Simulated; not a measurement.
These are results of DFT PBE, scalar-relativistic, plane waves, PAW, and for the lanthanide a 4f-in-core norm-conserving potential, in the program, not measurements. Cutoff 690 eV, Γ-centred meshes of about 0.25 Å⁻¹ or finer for metals and 0.3 Å⁻¹ for insulators (2π included), Gaussian smearing. No spin polarisation.

A is a structure of TbAs on record, a cell as deposited in COD. B is the lowest cell that a search over 27 trial structures found without seeing A, relaxed at this level.

A.

```
Tb As
1.0
     0.00000    2.91350    2.91350
     2.91350    0.00000    2.91350
     2.91350    2.91350    0.00000
Tb As
1 1
Cartesian
  0.0000 0.0000 0.0000
  2.9135 2.9135 2.9135
```

B.

```
Tb As
1.0
     0.00000    2.92190    2.92190
     2.92190    0.00000    2.92190
     2.92190    2.92190    0.00000
Tb As
1 1
Direct
  0.00000 0.00000 0.00000
  0.50000 0.50000 0.50000
```

**Question.** Did the search find A's structure, and how do the energies compare once A is relaxed?

**Answer.** A relaxes into the same structure; its volume changes by 0.9 % to 24.95 Å³/atom. The two are level, and the search found it.

Some types were kept out of the candidates beforehand, so the set may lack a known form.

The lanthanide is trivalent by construction, without f bands, f moments or other valences.

Time and hardware: 3 of the runs behind this (PBE cell relaxation; inputs of 2 atoms) needed 44 to 47 s of wall time each, on one thread of Arm Neoverse V1. Launch command: `dft run input.yaml --threads 1 --pin off --max-ram 2816MiB --backend cpu --events-out ev --progress --plain --runs-dir out`. The hosts were shared, and the program was a development build.
